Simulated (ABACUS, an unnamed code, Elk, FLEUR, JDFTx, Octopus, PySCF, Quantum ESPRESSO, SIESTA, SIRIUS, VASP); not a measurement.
**CdS: programs and potentials compared**

```
CELL_PARAMETERS angstrom
0.00000 2.91650 2.91650
2.91650 0.00000 2.91650
2.91650 2.91650 0.00000
ATOMIC_POSITIONS crystal
Cd 0.00000 0.00000 0.00000
S 0.75000 0.75000 0.75000
```

Alike in all runs: functional PBEsol; k mesh 8 × 8 × 8; occupations fermi-dirac, width 0.05 eV; no spin polarisation; no spin-orbit coupling. Pressure is positive in compression and, in plane waves, holds the error of the finite cutoff.

```csv
program and potentials,plane-wave cutoff (eV),notes,band gap (eV),pressure (GPa)
"JDFTx, PseudoDojo-SR-PBEsol-0.4.1-standard with smoothed tails",1388,13 valence electrons an atom on average,1.00,-0.27
"ABACUS, PseudoDojo NC SR 0.4.1 PBEsol standard, plane waves",1401,13 valence electrons an atom on average,1.00,-0.23
"FLEUR, all-electron, FLAPW",-,-,1.00,-
"SIRIUS, all-electron FP-LAPW, apw+lo standard",-,-,1.00,-
"Elk, all-electron APW+lo, large basis",-,-,1.00,-
"Quantum ESPRESSO, GBRV 1.5 PBEsol",612,9 valence electrons an atom on average,?,?
"VASP, PBE PAW files Cd, S, 520 eV",520,potentials made for PBE; 9 valence electrons an atom on average,1.01,0.12
"unnamed code, all-electron LAPW, scalar-relativistic",-,-,1.00,-0.24
"PySCF, DZVP-MOLOPT-SR/GTH-PBE (potentials made for PBE)",-,atomic basis; potentials made for PBE; 9 valence electrons an atom on average,0.95,-
"Octopus, pseudodojo_pbesol (PseudoDojo 0.4, PBEsol)",-,13 valence electrons an atom on average,1.00,-
"SIESTA, files PseudoDojo sr-pbesol-0.4.1-standard, DZP (energy shift 0.003 Ry; two zetas on semicore shells)",-,atomic basis; 13 valence electrons an atom on average,1.24,0.03
"SIRIUS, PseudoDojo 0.4.1 PBEsol standard (scalar relativistic)",1388,13 valence electrons an atom on average,1.00,-0.26
```

Q: Estimate from the other rows what the run with Quantum ESPRESSO, GBRV 1.5 PBEsol gave.

A: Band gap 0.97 eV; pressure 0.05 GPa. The other rows, which needn't bracket it: band gap 0.95 to 1.24; pressure -0.27 to 0.12.

Timing (inputs of 2 atoms): PBEsol single point in the unnamed code, 13 s on one thread. The hosts were shared, so the times are rough. The unnamed code was a development build. The version of Quantum ESPRESSO was 7.5.
